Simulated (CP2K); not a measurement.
RbH under changes of volume

One of the cells (27.503 Å³/atom); the others are scaled copies at fixed shape and fractional positions:

```
Rb H
1.0
     4.26880    0.00000    0.00000
     2.13440    3.69689    0.00000
     2.13440    1.23230    3.48546
Rb H
1 1
Direct
  0.00000 0.00000 0.00000
  0.50000 0.50000 0.50000
```

```yaml
Program: CP2K 2026.2
Functional: LDA
Potentials_or_basis: GTH_POTENTIALS Rb GTH-PADE-q9, H GTH-PADE-q1; TZVP-MOLOPT-PBE-GTH basis
Density_cutoff: 7483 eV
k_mesh: 8 × 8 × 8
Occupations: fermi-dirac, width 0.0259 eV
Spin: no spin polarisation
```

| volume (Å³/atom) | energy over the lowest point (meV/atom) | pressure (GPa) | gap on the mesh (eV) |
| --- | --- | --- | --- |
| 25.852 | 0.00 | -0.7 | 2.51 |
| 26.402 | 2.87 | -1.0 | 2.52 |
| 26.953 | 6.53 | -1.2 | 2.54 |
| 27.503 | ? | ? | ? |
| 28.053 | 15.90 | -1.5 | 2.56 |
| 28.603 | 21.48 | -1.7 | 2.57 |
| 29.153 | 27.56 | -1.8 | 2.57 |

Problem. What does the run at 27.503 Å³/atom give?

Solution. Energy over the lowest point 10.89 meV/atom; pressure -1.4 GPa; gap on the mesh 2.55 eV.

Worked out: A Birch-Murnaghan fit of order 3 (a polynomial in V^(-2/3)) to the other rows has no minimum within the range. It gives 10.90 meV/atom at 27.503 Å³/atom, against the run's 10.89, and -dE/dV = -1.4 GPa, against -1.4. A straight line through the other rows of the gap, of slope 0.536 eV per unit of ln V (its deformation potential), gives 2.55 eV, against the run's 2.55.

Energies are extrapolated to zero smearing.

Caveats: the basis of atomic orbitals isn't converged, which shifts pressures, moduli and gaps.

A mesh can miss the band edges. Spin-orbit coupling on Rb is left out.

Cost: 7 timed runs behind this (LDA single point; inputs of 2 atoms) took 23 to 33 s of wall time each (median 31 s), on one thread of Arm Neoverse V2. Launch command: `OMP_NUM_THREADS=1 cp2k.psmp -i rbh_eos.inp -o rbh_eos.out`. The hosts were shared with other jobs, which can slow a run.
